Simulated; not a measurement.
## Li3Sb: do energies and stresses tell the same story?

Method: DFT PBE, scalar-relativistic, plane waves, PAW.

Plane waves to 420 eV, a k mesh through Γ of 8×8×8 on the computed 4-atom cell and Gaussian smearing (0.02 eV); no spin polarisation.

Relaxed cell: Fm-3m, a = 6.548 Å, b = 6.548 Å, c = 6.548 Å, α = 90.00°, β = 90.00°, γ = 90.00°, 4 atoms in the primitive cell. Whether it is the stable form of this composition wasn't checked.

Energies at zero smearing and pressures from the stress tensor, at volumes with shape and atoms relaxed:
```json
{"V (Å³/atom)": "15.438", "E − E(first) (meV/atom)": "0.00", "P (GPa)": "5.36"}
{"V (Å³/atom)": "15.965", "E − E(first) (meV/atom)": "-14.84", "P (GPa)": "3.72"}
{"V (Å³/atom)": "16.491", "E − E(first) (meV/atom)": "-24.68", "P (GPa)": "2.31"}
{"V (Å³/atom)": "17.017", "E − E(first) (meV/atom)": "-30.21", "P (GPa)": "1.09"}
{"V (Å³/atom)": "17.543", "E − E(first) (meV/atom)": "-32.02", "P (GPa)": "0.04"}
{"V (Å³/atom)": "18.070", "E − E(first) (meV/atom)": "-30.61", "P (GPa)": "-0.87"}
{"V (Å³/atom)": "18.596", "E − E(first) (meV/atom)": "-26.41", "P (GPa)": "-1.66"}
{"V (Å³/atom)": "19.298", "E − E(first) (meV/atom)": "-17.13", "P (GPa)": "-2.55"}
```

Problem. Check P = −dE/dV between neighbouring volumes, and get the bulk modulus from the pressures alone.

Solution. With 1 eV/Å³ = 160.2 GPa:
```tsv
middle V (Å³/atom)	−ΔE/ΔV (GPa)	mean P (GPa)
15.701	4.518	4.539
16.228	2.995	3.013
16.754	1.683	1.698
17.280	0.550	0.563
17.807	-0.429	-0.418
18.333	-1.277	-1.267
18.947	-2.119	-2.105
```

The two differ by 0.02 GPa at most. The mean of two end pressures misses the average over a step by about ΔV² P″/12, up to 0.02 GPa here; with that taken off 0.00 GPa remains. Around V = 17.543 Å³/atom, the two neighbours give B = −V ΔP/ΔV = 17.543 × 1.96 / 1.053 = 32.7 GPa, against B0 = 32.4 GPa from the Birch–Murnaghan fit of the energies.

Wall time of the runs with 4 atoms in the input, where recorded: PBE cell relaxation, 2 s on 2 threads of Intel Xeon 6975P-C (Granite Rapids); PBE single point (8 runs), 2 to 30 s each on one thread of Arm Neoverse V1. Launch command of the longest: `dft run input.yaml --threads 1 --pin off --max-ram 2560MiB --backend cpu --events-out ev --progress --plain --runs-dir out`. Each time covers all that its run computed. The hosts were shared, so the times are rough. The program was a development build.
